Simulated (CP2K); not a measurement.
Runs of CP2K 2026.2 on FePt (Tetraferroplatinum). It takes space group P4/mmm (No. 123, tetragonal). The conventional cell has a = 2.724 Å, b = 2.724 Å, c = 3.720 Å, α = 90.00°, β = 90.00°, γ = 90.00°. Pt (site symmetry 4/mmm) is surrounded by 8 Fe at 2.68 Å and 4 Pt at 2.72 Å. Around Fe (site symmetry 4/mmm) lie 8 Pt at 2.68 Å and 4 Fe at 2.72 Å. 

| level | cutoff of the non-local correlation (Ry) | pressure (GPa) | moment (μB) |
| --- | --- | --- | --- |
| rev-vdW-DF2 | 300 | 0.5 | 3.33 |
| PW91 | - | (a) | 3.37 |
| PBEsol | - | -4.3 | 3.39 |
| LDA | - | (b) | 3.35 |
| vdW-DF2 | 300 | 21.4 | 3.24 |
| MS2 | - | -0.6 | 3.58 |

Alike in all rows: task single point; potentials or basis GTH_POTENTIALS Pt GTH-PBE-q18; POTENTIAL_UZH Fe GTH-PBE-q16; TZVP-MOLOPT-SR-GTH, TZVP-MOLOPT-PBE-GTH basis; spin collinear, ferromagnetic start; cell as given; k mesh 10 × 10 × 7; smearing fermi-dirac 0.05 eV.

Q: Fill in the values left out.

A: (a) 5.2; (b) -10.7.

Caveats: the potentials were made for another functional, which shifts forces and pressure; the basis of atomic orbitals isn't converged, which shifts pressures, moduli and gaps.

Runs at the PBE level aren't shown here.

Wall-clock times with 2 atoms in the input: PBEsol single point, 2.5 min; LDA single point, 2.5 min; vdW-DF2 single point, 2.6 min; rev-vdW-DF2 single point, 3.6 min; PW91 single point, 3.7 min; MS2 single point, 12 min. They ran on one thread of Arm Neoverse V2. The times give a sense of scale, and aren't a controlled comparison. The hosts were shared with other jobs, which can slow a run.
